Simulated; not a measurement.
AlBW:

```
W Al B
1.0
     1.60298   -6.95870    0.00000
     1.60298    6.95870    0.00000
     0.00000    0.00000    3.10445
W Al B
2 2 2
Direct
  0.90958 0.09042 0.25000
  0.09042 0.90958 0.75000
  0.30014 0.69986 0.75000
  0.69986 0.30014 0.25000
  0.46548 0.53452 0.75000
  0.53452 0.46548 0.25000
```

The cell comes from a database or a generator and needn't be the stable form of this composition.

- Program: an electronic-structure code
- Task: relaxation of cell and atoms
- Functional: BLYP
- Potentials or basis: built-in PAW
- Cutoff: 420 eV (not typed: the program's choice for these potentials)
- k mesh: 9 × 9 × 9
- Occupations: fermi-dirac, width 0.05 eV
- Spin: no spin polarisation

At the start: volume 11.54 Å³/atom.

Where does the relaxation end?

It ends after 9 steps and the volume is 12.05 Å³/atom (+4.4 %); space group Cmcm (No. 63, to 0.05 Å).

Step by step:
| step | energy change (eV) | largest force (eV/Å) | volume (Å³) |
| --- | --- | --- | --- |
| 1 | 0.0000 | 0.4936 | 69.26 |
| 2 | -0.0939 | 0.1694 | 73.25 |
| 3 | -0.1041 | 0.0552 | 72.39 |
| 4 | -0.1044 | 0.0067 | 72.32 |
| 5 | -0.1045 | 0.0108 | 72.33 |
| 6 | -0.1045 | 0.0019 | 72.31 |
| 7 | -0.1075 | 0.0020 | 72.31 |
| 8 | -0.1075 | 0.0004 | 72.33 |
| 9 | -0.1075 | 0.0004 | 72.33 |

Final structure:
```
W Al B
1.0
     1.63977   -7.02214    0.00000
     1.63977    7.02214    0.00000
     0.00000    0.00000    3.14061
W Al B
2 2 2
Direct
  0.90880 0.09120 0.25000
  0.09120 0.90880 0.75000
  0.29994 0.70006 0.75000
  0.70006 0.29994 0.25000
  0.46651 0.53349 0.75000
  0.53349 0.46651 0.25000
```

Caveat: the plane-wave basis is chosen anew once the cell has moved, so the energies of steps on either side of that aren't comparable; the PAW data sets come from PBE, with cores solved anew for the run's functional, which leaves a small shift of forces and pressure.

Cost: the BLYP cell relaxation behind this (6 atoms in its input) took 54 s on 2 threads of Arm Neoverse V2, with a peak memory of 0.49 GiB. The command was `dft run input.yaml --threads 2 --pin off --max-ram 5632MiB --backend cpu --events-out ev --progress --plain --runs-dir out`. The host was shared, so the time is rough. The program was a development build.
